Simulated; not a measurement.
# Energy ranking of PbI2 structures

Level of theory: DFT PBE+D3(BJ), scalar-relativistic, plane waves, PAW. Settings: cutoff 420 eV, Γ-centred meshes spaced at most about 0.3 Å⁻¹, and about 0.25 Å⁻¹ or finer for metals (2π included), Gaussian smearing. No spin polarisation.

The zero of energy is the elements' standard structures at the same level; no fitted shifts are applied.

All energies are static (0 K, no zero-point motion). Larger cells and other orderings weren't all tried, so the list isn't exhaustive. These runs have no spin–orbit coupling, which can matter for I and Pb. Kohn–Sham gaps at this level usually fall short of measured ones. The missing spin–orbit coupling can work the other way here. The zero gap of P4/mmm may come from the functional, which often closes small gaps.

Invented guesses and database cells were relaxed alike, and ends that match in structure were merged. ΔE counts from the first row. Coordination counts I atoms around Pb (those within 1.25 times the shortest such distance or 1.15 times the sum of covalent radii). The ends were matched against large subsets of the Crystallography Open Database and the Materials Project, so a missing match doesn't prove that a structure is unreported.

```tsv
#	reached from	type and space group	atoms	Å³/atom	coordination	ΔE (meV/atom)	gap on mesh (eV)	in databases
1	a Materials Project cell	R-3m (No. 166)	9	41.9	Pb 6	0	2.20	Materials Project
2	a cell as deposited in COD	R-3m (No. 166)	6	42.0	Pb 6	0	2.20	COD
3	a cell as deposited in COD	cadmium chloride, R-3m (No. 166)	3	42.2	Pb 6	2	2.24	COD
4	sheets of the CuI2 type stacked in turn	I4/mmm (No. 139)	3	53.7	Pb 4	397	0.87	no match
5	sheets of the Te2Au type stacked in turn	P4/mmm (No. 123)	3	39.4	Pb 2	658	0.00	no match
```

The first two are tied within the noise. The first: Space group R-3m (No. 166), trigonal, a = 4.556 Å, c = 63.004 Å. Around Pb on a site of symmetry 3m lie 6 I at 3.24 Å; Pb on a site of symmetry -3m is surrounded by 6 I at 3.24 Å; I on its first site has 3 Pb at 3.24 Å; I on its second site has 3 Pb at 3.24 Å; around I on its third site lie 3 Pb at 3.24 Å. Its energy over the elements is −0.627 eV/atom. Whether it is stable depends on the other phases of the system, which aren't compared here. The Crystallography Open Database (COD) lists a cell that the form in R-3m (No. 166) matches; that form lies 0 meV/atom higher at this level, which the functional's error, temperature or pressure may reverse in nature.

```
Pb I
1.0
     2.27797    1.31519   21.00118
    -2.27797    1.31519   21.00118
     0.00000   -2.63037   21.00118
Pb I
3 6
Cartesian
  0.0000 0.0000 28.0105
  0.0000 0.0000 0.0000
  0.0000 0.0000 34.9930
  0.0000 0.0000 22.8935
  0.0000 0.0000 40.1100
  0.0000 0.0000 8.9018
  0.0000 0.0000 54.1018
  0.0000 0.0000 15.8840
  0.0000 0.0000 47.1195
```

The second: Space group R-3m (No. 166), trigonal, a = 4.556 Å, c = 42.032 Å. Pb on its first site has 6 I at 3.24 Å; around Pb on its second site lie 6 I at 3.24 Å; around I on its first site lie 3 Pb at 3.24 Å; I on its second site has 3 Pb at 3.24 Å. Counting I atoms around Pb, the first and the second both have Pb 6. Cells relaxed within their symmetry can be saddle points.

```
Pb I
1.0
     2.27816    1.31530   14.01081
    -2.27816    1.31530   14.01081
     0.00000   -2.63059   14.01081
Pb I
2 4
Direct
  0.00000 0.00000 0.00000
  0.50000 0.50000 0.50000
  0.12168 0.12168 0.12168
  0.87832 0.87832 0.87832
  0.28833 0.28833 0.28833
  0.71167 0.71167 0.71167
```
